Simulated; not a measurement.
**InGaN2: comparing deformations**

All numbers below come from DFT PBEsol, scalar-relativistic, plane waves, PAW. Settings: plane waves to 420 eV, k-mesh 12×12×6 (Γ-centred), Gaussian smearing 0.03 eV. No spin polarisation. Energies are free energies at this smearing, counted from the undisturbed cell; pressure is positive in compression.

The undisturbed cell (relaxed at this level; it needn't be the usual structure):

```
In Ga N
1.0
     3.35356    0.00000    0.00000
    -1.67678    2.90426    0.00000
     0.00000    0.00000    5.49971
In Ga N
1 1 2
Cartesian
  3.3536 0.0000 5.4838
  1.6768 0.9681 2.7274
  1.6768 0.9681 0.8030
  3.3536 0.0000 3.3139
```

The cell is strained by ε times a Voigt pattern (xx, yy, zz, yz, xz, xy; engineering shear) with fractional coordinates fixed. τ = (1/V0) dE/dε comes from the stress tensor. Of each scan, only the three points used here are listed.

| pattern | ε | τ (GPa) |
| --- | --- | --- |
| (1, 1, 0, 0, 0, 0) | -0.0250 | -22.80 |
| (1, 1, 0, 0, 0, 0) | 0.0000 | -0.01 |
| (1, 1, 0, 0, 0, 0) | 0.0250 | 17.87 |
| (0, 0, 1, 0, 0, 0) | -0.0250 | -10.50 |
| (0, 0, 1, 0, 0, 0) | 0.0000 | 0.00 |
| (0, 0, 1, 0, 0, 0) | 0.0250 | 8.32 |
| (0, 0, 0, 0, 0, 1) | -0.0050 | -0.57 |
| (0, 0, 0, 0, 0, 1) | 0.0000 | 0.00 |
| (0, 0, 0, 0, 0, 1) | 0.0050 | 0.57 |

**Question.** Which constants do the scans give, and which deformation costs least for the same size of strain tensor?

**Answer.** The slope dτ/dε at zero (parabola through three points) is pᵀCp: (1, 1, 0, 0, 0, 0) gives C11 + C22 + 2 C12 = 813 GPa; (0, 0, 1, 0, 0, 0) gives C33 = 376 GPa; (0, 0, 0, 0, 0, 1) gives C66 = 115 GPa. The size of the strain tensor, ε:ε, is ε² times 2.0, 1.0, 0.5. Per unit of it the stiffnesses are 407, 376, 230 GPa, so (0, 0, 0, 0, 0, 1) is the softest of these: at ε:ε = (1 %)² the quadratic term costs 0.96 meV/atom against 1.70 for the stiffest. These are clamped-ion values.

Forces appear on the atoms along this scan, and letting them relax would lower the energy and soften the response. The gap closes along the scan, which can put kinks into the curve.

Cost: 32 of the runs behind this (PBEsol single point; inputs of 4 atoms) needed 5.6 to 38 s of wall time each (median 7.2 s), on 1 to 2 threads of Arm Neoverse V1 or Intel Xeon 6975P-C (Granite Rapids). Launch command of the longest: `dft run input.yaml --threads 1 --pin off --max-ram 2560MiB --backend cpu --events-out ev --progress --plain --runs-dir out`. The hosts were shared, and the program was a development build.
